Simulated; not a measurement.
# TiPd2 (I4/mmm): further runs

One crystal, TiPd2, is run at these levels: PBEsol, RPBE, revPBE, BLYP; tasks: relaxation of cell and atoms.

Program: an electronic-structure code. These are calculated values, not measurements. Logs are shortened: lines on timing, memory, paths and dates and some standing lists are left out, and cuts for length are marked.

## (1) Starting point

The structure is tetragonal, space group I4/mmm (No. 139). Conventional cell: a = 3.275 Å, b = 3.275 Å, c = 8.776 Å, α = 90.00°, β = 90.00°, γ = 90.00°. Around Pd (site symmetry 4mm) lie 5 Ti at 2.69 to 3.01 Å and 5 Pd at 2.75 to 2.83 Å. Around Ti (site symmetry 4/mmm) lie 10 Pd at 2.69 to 3.01 Å.

The cell comes from a database or a generator and needn't be the stable form of this composition.

## (2) Relaxation of cell and atoms, PBEsol

The input, input.yaml:

```yaml
crystal:
  lattice:
    - [-1.637398, 1.637398, 4.388233]
    - [1.637398, -1.637398, 4.388233]
    - [1.637398, 1.637398, -4.388233]
  atoms:
    - { symbol: Pd, position: [0.343135, 0.343135, 0.0] }
    - { symbol: Pd, position: [0.656865, 0.656865, 0.0] }
    - { symbol: Ti, position: [0.0, 0.0, 0.0] }
hamiltonian:
  xc: pbesol
  pseudopotentials: { kind: paw }
kpoints:
  mp_grid: { grid: [11, 11, 11] }
scf:
  occupations: { method: fermi_dirac, width: 0.05 }
output:
  forces: true
  stress: true
  eigenvalues: true
relax:
  f_tol: 0.01
  max_steps: 40
  cell: { stress_tol: 0.05 }
```

Potentials or basis: built-in PAW.

The run is started by

```sh
dft run input.yaml --threads 2 --pin off --max-ram 5632MiB --backend cpu --events-out ev --progress --plain --runs-dir out
```

What it wrote:

```text
Warning: RAYON_NUM_THREADS=2 ignored (pool sized by the plan → 2); use --threads N
basis.fft_grid_basis auto: the FFT boxes are laid along the combinations [[1, 0, 1], [0, 1, 1], [0, 0, 1]] of the cell's own vectors, 3.275, 3.275 and 4.962 Å long. The dense box has 24×24×36 points. Along the cell's own vectors, as sized, it would have 36×36×36, 2.25 times as many. Of the 16 symmetry operations that the crystal satisfies within crystal.symmetry.tolerance (time reversal apart; of a slab, those that keep its plane) the dense box along the cell's own vectors carries 16, and the one as laid loses 12 of those. basis.fft_grid_basis: typed keeps the cell's own vectors: state it where this run's energies or levels are differenced outside the engine with another run's, or held beside a run that keeps those vectors.
Engine: dft, x86_64-unknown-linux-gnu
Pseudopotentials: kind: paw
Pseudopotential: Pd, paw, valence charge 18, recommended cutoff 420 eV (normal), Pd.paw
Pseudopotential: Ti, paw, valence charge 12, recommended cutoff 420 eV (normal), Ti.paw
Functional definition: PBEsol
  exchange = pbesol_x
  correlation = pbesol_c
Crystal: 3 atoms, lattice volume = 47.061 Å³
Basis set: ecut = 420 eV, 939 PW (Γ), FFT grids on a1+a3, a2+a3, a3, exchange–correlation on 48×48×72 points (8 copies of the dense FFT grid, shifted against one another)
Bands: 29, of which v1, the nominal top of the filled ones, is band 24 counted from 1 (23 counted from 0)
Symmetry: 16 space group operations
Space group: I4/mmm (ITA 139), of the structure as read, at distance tolerance 3.6e-5 Å
k-points: 126 of 1331
Non-local potential: Pd, projectors of the file, l = 0: 2, l = 1: 2, l = 2: 2, l = 3: 1
Non-local potential: Ti, projectors of the file, l = 0: 3, l = 1: 2, l = 2: 3, l = 3: 1
PAW form: soft (Blöchl's): semilocal exchange-correlation on the pseudo side does not see the compensation charge
PAW frozen core: Pd, regenerated for the run's functional, and the local potential with it (the file was generated under x = pbe(κ = 0.804, μ = 0.2195149727645171), c = pbe(β = 0.06672455060314922))
PAW frozen core: Ti, regenerated for the run's functional, and the local potential with it (the file was generated under x = pbe(κ = 0.804, μ = 0.2195149727645171), c = pbe(β = 0.06672455060314922))
PAW one-centre angular grid: Pd, 590 points (default); XC on 64 Gauss nodes
PAW one-centre angular grid: Ti, 590 points (default); XC on 64 Gauss nodes
Initial density: superposition of atomic densities (neutral atoms: chi_scale 0, normalization atom), corrected by the library's trained network
Initial wavefunctions: pseudopotential atomic-orbital guess
Functional: x = pbesol(κ = 0.804, μ = 0.12345679012345678), c = pbesol(β = 0.046)
SCF iter   1: F=—  HF=-16289.067673 eV  |F-HF|=—  |Δ(HF+E_count)|=         —  Δρ=9.90e-3  dr2=3.99e-2  ethr=1.77e-3  ⟨swp⟩=5.4  Hψ=13213  notcnv=0
preconditioner: auto → Kerker (q_TF=auto, 2.737 Å⁻¹)  [metal: Δε(μ)=0.014 eV  Ē_g=4.682 eV  σ=0.050 eV  W_gap=0.07  n_scr=14 (ndim 8)  ℏωp=26.5 eV  f_vac=0.000  D(μ)=2.46/eV (n_scr^D=32)]
SCF iter   2: F=—  HF=-16289.061422 eV  |F-HF|=—  |Δ(HF+E_count)|=   6.25e-3  Δρ=3.88e-3  dr2=5.31e-3  ethr=8.31e-5  ⟨swp⟩=2.6  Hψ=6622  notcnv=0
SCF iter   3: F=—  HF=-16289.060468 eV  |F-HF|=—  |Δ(HF+E_count)|=   9.54e-4  Δρ=9.89e-4  dr2=3.73e-4  ethr=1.11e-5  ⟨swp⟩=2.2  Hψ=4948  notcnv=0
SCF iter   4: F=—  HF=-16289.060418 eV  |F-HF|=—  |Δ(HF+E_count)|=   4.98e-5  Δρ=1.60e-4  dr2=1.73e-5  ethr=7.76e-7  ⟨swp⟩=2.1  Hψ=4774  notcnv=0
SCF iter   5: F=—  HF=-16289.060420 eV  |F-HF|=—  |Δ(HF+E_count)|=   1.88e-6  Δρ=4.18e-5  dr2=1.25e-6  ethr=3.60e-8  ⟨swp⟩=2.1  Hψ=5020  notcnv=0
SCF iter   6: F=-16289.060420 eV  HF=-16289.060420 eV  |F-HF|=7.15e-9  |Δ(HF+E_count)|=   1.55e-7  Δρ=9.67e-6  dr2=2.41e-8  ethr=2.08e-10  ⟨swp⟩=4.9  Hψ=13119  notcnv=0
SCF 1 converged in 6 iterations: F = -16289.060420 eV  dr2 = 2.41e-8
relax step   1: F+E_penalty+E_count = -16289.06041997 eV  Δ(F+E_penalty+E_count) = +0.000e0 eV  max|allowed force component| = 7.873e-2 eV/Å  Δτ_max = 0.0000 Å  P = -8.314 GPa  Ω = 47.061 Å³  (6 SCF iters, dr2 threshold 1.00e-7 eV, accepted)
Crystal: 3 atoms, lattice volume = 42.373 Å³
Basis set: ecut = 420 eV, 795 PW (Γ), FFT grids on a1+a3, a2+a3, a3, exchange–correlation on 48×48×72 points (8 copies of the dense FFT grid, shifted against one another)
Initial density: handed on by an earlier stage of this run
Initial wavefunctions: those handed on with the density
SCF iter   1: F=—  HF=-16289.247550 eV  |F-HF|=—  |Δ(HF+E_count)|=         —  Δρ=4.68e-2  dr2=1.87e0  ethr=3.10e-3  ⟨swp⟩=4.8  Hψ=12265  notcnv=0
preconditioner: auto → Kerker (q_TF=auto, 2.786 Å⁻¹)  [metal: Δε(μ)=0.019 eV  Ē_g=4.940 eV  σ=0.050 eV  W_gap=0.10  n_scr=10 (ndim 8)  ℏωp=27.9 eV  f_vac=0.000  D(μ)=1.73/eV (n_scr^D=10)]
SCF iter   2: F=—  HF=-16289.109151 eV  |F-HF|=—  |Δ(HF+E_count)|=   1.38e-1  Δρ=2.40e-2  dr2=5.53e-1  ethr=3.10e-3  ⟨swp⟩=2.0  Hψ=5031  notcnv=0
SCF iter   3: F=—  HF=-16289.046091 eV  |F-HF|=—  |Δ(HF+E_count)|=   6.31e-2  Δρ=4.45e-3  dr2=2.20e-2  ethr=1.15e-3  ⟨swp⟩=2.0  Hψ=4372  notcnv=0
SCF iter   4: F=—  HF=-16289.043957 eV  |F-HF|=—  |Δ(HF+E_count)|=   2.13e-3  Δρ=9.29e-4  dr2=2.50e-4  ethr=4.59e-5  ⟨swp⟩=2.0  Hψ=5004  notcnv=0
[... 47 lines left out ...]
Initial wavefunctions: pseudopotential atomic-orbital guess (no wavefunctions were taken with the density)
iter 1 solved again at ethr=2.83e-8 eV; its pass at ethr=3.10e-3 eV (dr2=1.36e-5 eV) is discarded
SCF iter   1: F=—  HF=-16289.124133 eV  |F-HF|=—  |Δ(HF+E_count)|=         —  Δρ=8.95e-5  dr2=6.18e-7  ethr=2.83e-8  ⟨swp⟩=3.0  Hψ=21943  notcnv=0
preconditioner: auto → Kerker (q_TF=auto, 2.761 Å⁻¹)  [metal: Δε(μ)=0.009 eV  Ē_g=4.983 eV  σ=0.050 eV  W_gap=0.05  n_scr=14 (ndim 8)  ℏωp=27.2 eV  f_vac=0.000  D(μ)=2.36/eV (n_scr^D=24)]
SCF iter   2: F=—  HF=-16289.124136 eV  |F-HF|=—  |Δ(HF+E_count)|=   3.28e-6  Δρ=4.64e-5  dr2=1.93e-7  ethr=1.29e-9  ⟨swp⟩=2.0  Hψ=6175  notcnv=0
SCF iter   3: F=—  HF=-16289.124136 eV  |F-HF|=—  |Δ(HF+E_count)|=   3.26e-8  Δρ=7.88e-6  dr2=7.49e-9  ethr=4.02e-10  ⟨swp⟩=2.0  Hψ=6663  notcnv=0
SCF iter   4: F=—  HF=-16289.124136 eV  |F-HF|=—  |Δ(HF+E_count)|=   1.96e-9  Δρ=6.49e-7  dr2=7.31e-11  ethr=1.56e-11  ⟨swp⟩=2.2  Hψ=6373  notcnv=0
iter 5 did not close the SCF: its close was put off for the readings that it lacked (scf_convergence_deferred on its scf_iter line)
SCF iter   5: F=-16289.124136 eV  HF=-16289.124136 eV  |F-HF|=5.46e-12  |Δ(HF+E_count)|=  2.91e-11  Δρ=1.08e-7  dr2=3.02e-12  ethr=1.00e-12  ⟨swp⟩=1.0  Hψ=3654  notcnv=0
SCF iter   6: F=-16289.124136 eV  HF=-16289.124136 eV  |F-HF|=5.46e-12  |Δ(HF+E_count)|=  7.28e-12  Δρ=2.69e-8  dr2=2.08e-13  ethr=1.00e-12  ⟨swp⟩=3.0  Hψ=13901  notcnv=0
SCF 6 converged in 6 iterations: F = -16289.124136 eV  dr2 = 2.08e-13
relax step   6: F+E_penalty+E_count = -16289.12413612 eV  Δ(F+E_penalty+E_count) = +6.291e-4 eV  max|allowed force component| = 4.151e-4 eV/Å  Δτ_max = 0.0000 Å  P = +0.002 GPa  Ω = 44.734 Å³  stress off target by 9.88e-3 GPa  SCF on the basis re-selected at this cell (its energy is not comparable with the rows above)  (6 SCF iters)
basis re-selected at this cell: Δ(F+E_penalty+E_count) = +6.291e-4 eV, ΔP = +0.019 GPa vs the last step (what re-selecting the basis moved, of the pressure what is left beyond the Pulay correction that the steps carried, after the strain that the cell walked since its last selection, with what the two solves' SCF thresholds leave and, on support functions, any second-order correction that the steps lacked; it is no measure of the basis error at this ecutwfc). This SCF's stress stands 9.88e-3 GPa from its target on what of the cell is left free (relax.cell.stress_tol is 5.00e-2 GPa) and its largest allowed force component is 4.15e-4 eV/Å (relax.f_tol is 1.00e-2 eV/Å): within both
SCF converged after 6 iterations
Free energy (F): -16289.124136 eV
Harris-Foulkes:  -16289.124136 eV  (|F-HF|=5.46e-12)
Internal energy: -16289.105433 eV  (E = F + TS)
E sigma→0 (E₀):  -16289.114785 eV
Entropy (-TS):   -0.018703 eV (-6.234 meV/atom)
Fermi energy:    18.566195 eV
--- Per-component energies (eV) ---
  E_band       = -436.801446
  E_kinetic    = 1302.362858
  E_local      = -4420.668506  (includes V_loc(G=0)·N_el)
  E_nonlocal   = 444.080504
  E_hartree    = 1806.596565
  E_xc         = -434.510763
  E_vxc        = -547.080159  (∫ρ·V_xc dr)
  E_paw        = -8391.089416  (= ΣΔE_a)
  E_vpaw       = -828.689781  (= ΣTr[D̂ρ^β])
  E_aug_tail   = 0.000495  (compensation charges beyond the density's cutoff)
  E_ewald      = -6596.621600
  E_core_change = 0.744433  (= ΣΔE_core)
  E_smearing   = -0.018703  (= −TS)
  E_closure    = 0.000000  (closes the sum)
  Σ components = -16289.124136   (vs F -16289.124136, Δ=0.00e0)
--- Forces (eV/Å), atoms counted from 1 ---
  atom   1  Pd    -0.00000000     0.00000000     0.00041507
  atom   2  Pd     0.00000000     0.00000000    -0.00041507
  atom   3  Ti    -0.00000000    -0.00000000    -0.00000000
  max |Σ_I F_I| component: 2.08e-17 eV/Å
--- Stress (GPa, compression-positive) ---
        0.007756       0.000000       0.000000
        0.000000       0.007756      -0.000000
        0.000000      -0.000000      -0.009877
  P = ⅓ Tr σ = 0.0019 GPa (0.019 kbar)
--- Band table (eV; the first three rows and the last of 126) ---
  k-point 0: bands = ["-65.9375", "-65.8937", "-38.4306", "-31.7608", "-31.7101", "-31.7101", "-31.6168", "-31.6168", "-31.5298", "-14.7720", "-14.7133", "-14.7133", "11.2260", "14.0380", "14.3270", "14.6155", "14.9340", "15.2201", "15.8000", "15.8000", "16.0907", "16.0907", "17.0782", "18.0288", "19.5062", "19.5062", "19.5452", "20.7995", "23.7310"]
  k-point 1: bands = ["-65.9359", "-65.8947", "-38.4290", "-31.7629", "-31.7142", "-31.7073", "-31.6225", "-31.6181", "-31.5289", "-14.7692", "-14.7243", "-14.7229", "11.5138", "14.1175", "14.4357", "14.6172", "14.8566", "15.2290", "15.7490", "15.7703", "15.8178", "16.2149", "16.8538", "18.1735", "19.4940", "19.5735", "19.7604", "20.8644", "24.0452"]
  k-point 2: bands = ["-65.9317", "-65.8974", "-38.4244", "-31.7667", "-31.7251", "-31.6974", "-31.6400", "-31.6216", "-31.5288", "-14.7628", "-14.7522", "-14.7485", "12.2787", "14.3487", "14.4837", "14.6623", "14.7182", "15.3426", "15.3619", "15.5117", "15.7039", "16.4923", "16.9218", "18.3516", "19.4173", "19.7000", "20.0432", "20.7849", "24.8505"]
  k-point 125: bands = ["-65.9250", "-65.9060", "-38.4311", "-31.7292", "-31.7215", "-31.6553", "-31.6406", "-31.6048", "-31.5957", "-14.7763", "-14.7232", "-14.7119", "13.2773", "13.2918", "13.3293", "13.6851", "14.9501", "15.2077", "15.5005", "15.8576", "16.4924", "16.7990", "16.8614", "17.8249", "19.1774", "20.4159", "20.4989", "20.6236", "20.8399"]
--- Relaxed structure (5 steps of the walk, 4 accepted, 1 SCFs on fresh bases) ---
  F+E_penalty+E_count = -16289.12413612 eV   max|allowed force component| = 4.151e-4 eV/Å   (the final SCF, on the basis selected at the relaxed cell)
  cell:  # Å, volume = 44.7345 Å³
    - [-1.61419403719137, 1.61419403719137, 4.292110247948238]
    - [1.61419403719137, -1.61419403719137, 4.292110247948238]
    - [1.61419403719137, 1.61419403719137, -4.292110247948238]
  atoms:
    - { symbol: Pd, position: [0.34230908057948695, 0.34230908057948695, 1.832651124985187e-34] }
    - { symbol: Pd, position: [0.6576909194205129, 0.6576909194205129, 5.098796628531998e-34] }
    - { symbol: Ti, position: [-6.588542115458956e-20, -6.588542115458928e-20, 2.069860420185452e-34] }
```

It took 1.8 min on 2 threads of Intel Xeon at 2.50GHz (Skylake/Cascade Lake), shared host; peak memory 0.46 GiB.

Results:

| Item | Value |
| --- | --- |
| Free energy | -16289.1241 eV |
| Relaxed volume | 14.91 Å³/atom |
| Relaxed cell | a = 4.861 Å, b = 4.861 Å, c = 4.861 Å, α = 141.21°, β = 141.21°, γ = 56.01° |
| Space group after relaxing (to 0.05 Å) | I4/mmm (No. 139) |
| Energy gained by relaxing | 21.2 meV/atom |
| Ionic steps | 5 |
| Pressure after relaxing | 0.0 GPa |
| Band gap on the k mesh | none (metal or under the smearing width) |

The path:
```csv
step,energy change (eV),largest force (eV/Å),volume (Å³)
1,0.0000,0.0787,47.06
2,-0.0634,0.0118,44.98
3,-0.0643,0.0004,44.70
4,-0.0643,0.0006,44.73
5,-0.0637,0.0004,44.73
```

Final structure:
```
CELL_PARAMETERS angstrom
-1.61419 1.61419 4.29211
1.61419 -1.61419 4.29211
1.61419 1.61419 -4.29211
ATOMIC_POSITIONS crystal
Pd 0.34231 0.34231 0.00000
Pd 0.65769 0.65769 0.00000
Ti 0.00000 0.00000 0.00000
```

Caveat: the plane-wave basis is chosen anew once the cell has moved, so the energies of steps on either side of that aren't comparable; the PAW data sets come from PBE, with cores solved anew for the run's functional, which leaves a small shift of forces and pressure.

## (3) Relaxation of cell and atoms, RPBE

input.yaml: that of step 2 with these lines changed.

```diff
@@ -10,3 +10,3 @@
 hamiltonian:
-  xc: pbesol
+  xc: rpbe
   pseudopotentials: { kind: paw }
```

Potentials or basis: built-in PAW.

The run is started by

```sh
dft run input.yaml --threads 2 --pin off --max-ram 5632MiB --backend cpu --events-out ev --progress --plain --runs-dir out
```

What it wrote:

```text
Warning: RAYON_NUM_THREADS=2 ignored (pool sized by the plan → 2); use --threads N
basis.fft_grid_basis auto: the FFT boxes are laid along the combinations [[1, 0, 1], [0, 1, 1], [0, 0, 1]] of the cell's own vectors, 3.275, 3.275 and 4.962 Å long. The dense box has 24×24×36 points. Along the cell's own vectors, as sized, it would have 36×36×36, 2.25 times as many. Of the 16 symmetry operations that the crystal satisfies within crystal.symmetry.tolerance (time reversal apart; of a slab, those that keep its plane) the dense box along the cell's own vectors carries 16, and the one as laid loses 12 of those. basis.fft_grid_basis: typed keeps the cell's own vectors: state it where this run's energies or levels are differenced outside the engine with another run's, or held beside a run that keeps those vectors.
[... 4 set-up lines as earlier in the session ...]
Functional definition: RPBE
  parameter kappa = 0.804
  parameter beta = 0.06672455060314922
  exchange = rpbe_x(kappa = kappa, mu = beta*pi^2/3)
  correlation = pbe_c(beta = beta)
Crystal: 3 atoms, lattice volume = 47.061 Å³
Basis set: ecut = 420 eV, 939 PW (Γ), FFT grids on a1+a3, a2+a3, a3, exchange–correlation on 48×48×72 points (8 copies of the dense FFT grid, shifted against one another)
Bands: 29, of which v1, the nominal top of the filled ones, is band 24 counted from 1 (23 counted from 0)
[... 2 set-up lines as earlier in the session ...]
k-points: 126 of 1331
[... 9 set-up lines as earlier in the session ...]
Functional: x = rpbe, c = pbe(β = 0.06672455060314922)
[... 79 lines left out ...]
Entropy (-TS):   -0.019470 eV (-6.490 meV/atom)
Fermi energy:    17.257160 eV
--- Per-component energies (eV) ---
  E_band       = -495.683180
  E_kinetic    = 1299.223582
  E_local      = -4653.149528  (includes V_loc(G=0)·N_el)
  E_nonlocal   = 436.052715
  E_hartree    = 1897.661680
  E_xc         = -436.374291
  E_vxc        = -546.264616  (∫ρ·V_xc dr)
  E_paw        = -8566.263750  (= ΣΔE_a)
  E_vpaw       = -826.869204  (= ΣTr[D̂ρ^β])
  E_aug_tail   = 0.000532  (compensation charges beyond the density's cutoff)
  E_ewald      = -6443.898304
  E_core_change = -0.269953  (= ΣΔE_core)
  E_smearing   = -0.019470  (= −TS)
  E_closure    = -0.000000  (closes the sum)
  Σ components = -16467.036786   (vs F -16467.036786, Δ=0.00e0)
--- Forces (eV/Å), atoms counted from 1 ---
  atom   1  Pd    -0.00000000    -0.00000000    -0.00015984
  atom   2  Pd     0.00000000    -0.00000000     0.00015984
  atom   3  Ti     0.00000000    -0.00000000     0.00000000
  max |Σ_I F_I| component: 1.39e-17 eV/Å
--- Stress (GPa, compression-positive) ---
        0.001508       0.000000       0.000000
        0.000000       0.001508      -0.000000
        0.000000      -0.000000      -0.046815
  P = ⅓ Tr σ = -0.0146 GPa (-0.146 kbar)
--- Band table (eV; the first three rows and the last of 126) ---
  k-point 0: bands = ["-67.1494", "-67.1191", "-40.2954", "-32.9322", "-32.8970", "-32.8970", "-32.8305", "-32.8305", "-32.7520", "-16.4552", "-16.3959", "-16.3959", "10.3796", "13.1750", "13.3424", "13.6212", "13.9204", "14.2010", "14.7108", "14.7108", "14.9398", "14.9398", "15.7919", "16.7616", "18.1454", "18.1454", "18.1535", "19.2447", "22.0141"]
  k-point 1: bands = ["-67.1483", "-67.1198", "-40.2942", "-32.9336", "-32.9000", "-32.8948", "-32.8346", "-32.8315", "-32.7517", "-16.4532", "-16.4041", "-16.4032", "10.6509", "13.2464", "13.4477", "13.6200", "13.8618", "14.2052", "14.6733", "14.6807", "14.6833", "15.0467", "15.5950", "16.9062", "18.1329", "18.1855", "18.3476", "19.2927", "22.3114"]
  k-point 2: bands = ["-67.1455", "-67.1215", "-40.2909", "-32.9364", "-32.9080", "-32.8873", "-32.8470", "-32.8343", "-32.7527", "-16.4485", "-16.4251", "-16.4225", "11.3789", "13.4551", "13.5366", "13.6530", "13.7280", "14.3020", "14.3062", "14.4098", "14.6123", "15.2867", "15.6533", "17.0791", "18.0581", "18.3132", "18.5755", "19.2131", "23.0891"]
  k-point 125: bands = ["-67.1401", "-67.1282", "-40.2954", "-32.9115", "-32.9059", "-32.8529", "-32.8398", "-32.8211", "-32.8104", "-16.4576", "-16.4036", "-16.3950", "12.3850", "12.3976", "12.5097", "12.6878", "13.9384", "14.1513", "14.4687", "14.7218", "15.2682", "15.5994", "15.6593", "16.4851", "17.8704", "18.8971", "18.9715", "19.0782", "19.2720"]
--- Relaxed structure (5 steps of the walk, 5 accepted, 1 SCFs on fresh bases) ---
  F+E_penalty+E_count = -16467.03678615 eV   max|allowed force component| = 1.598e-4 eV/Å   (the final SCF, on the basis selected at the relaxed cell)
  cell:  # Å, volume = 47.9978 Å³
    - [-1.6488258655589116, 1.6488258655589112, 4.413790828995284]
    - [1.6488258655589116, -1.6488258655589112, 4.413790828995284]
    - [1.6488258655589116, 1.6488258655589112, -4.413790828995284]
  atoms:
    - { symbol: Pd, position: [0.3434754521047709, 0.3434754521047709, 1.3171657054731828e-33] }
    - { symbol: Pd, position: [0.6565245478952287, 0.6565245478952287, 9.557657376612522e-34] }
    - { symbol: Ti, position: [6.147508636208856e-34, -4.113689433294072e-33, -3.50076725746201e-33] }
```

Run time: 88 s. Hardware: 2 threads of Intel Xeon at 2.50GHz (Skylake/Cascade Lake), shared host; peak memory 0.47 GiB.

What came out:

```yaml
Free_energy: -16467.0368 eV
Relaxed_volume: 16.00 Å³/atom
Relaxed_cell: a = 4.992 Å, b = 4.992 Å, c = 4.992 Å, α = 141.43°, β = 141.43°, γ = 55.69°
Space_group_after_relaxing_to_0.05_Å: I4/mmm (No. 139)
Energy_gained_by_relaxing: 2.9 meV/atom
Ionic_steps: 6
Pressure_after_relaxing: 0.0 GPa
Band_gap_on_the_k_mesh: none (metal or under the smearing width)
```

The path:
| step | energy change (eV) | largest force (eV/Å) | volume (Å³) |
| --- | --- | --- | --- |
| 1 | 0.0000 | 0.0010 | 47.06 |
| 2 | -0.0008 | 0.0663 | 48.86 |
| 3 | -0.0082 | 0.0161 | 48.03 |
| 4 | -0.0082 | 0.0077 | 48.02 |
| 5 | -0.0083 | 0.0003 | 48.00 |
| 6 | -0.0086 | 0.0002 | 48.00 |

Final structure:
```cif
data_structure
_symmetry_space_group_name_H-M 'P 1'
_symmetry_Int_Tables_number 1
_cell_length_a 4.9919
_cell_length_b 4.9919
_cell_length_c 4.9919
_cell_angle_alpha 141.426
_cell_angle_beta 141.426
_cell_angle_gamma 55.695
_cell_volume 48.00
loop_
_atom_site_label
_atom_site_type_symbol
_atom_site_fract_x
_atom_site_fract_y
_atom_site_fract_z
_atom_site_occupancy
Pd1 Pd 0.34348 0.34348 0.00000 1
Pd2 Pd 0.65652 0.65652 0.00000 1
Ti1 Ti 0.00000 0.00000 0.00000 1
```

Caveat: the plane-wave basis is chosen anew once the cell has moved, so the energies of steps on either side of that aren't comparable; the PAW data sets come from PBE, with cores solved anew for the run's functional, which leaves a small shift of forces and pressure.

(Continued in part 2 of 2.)
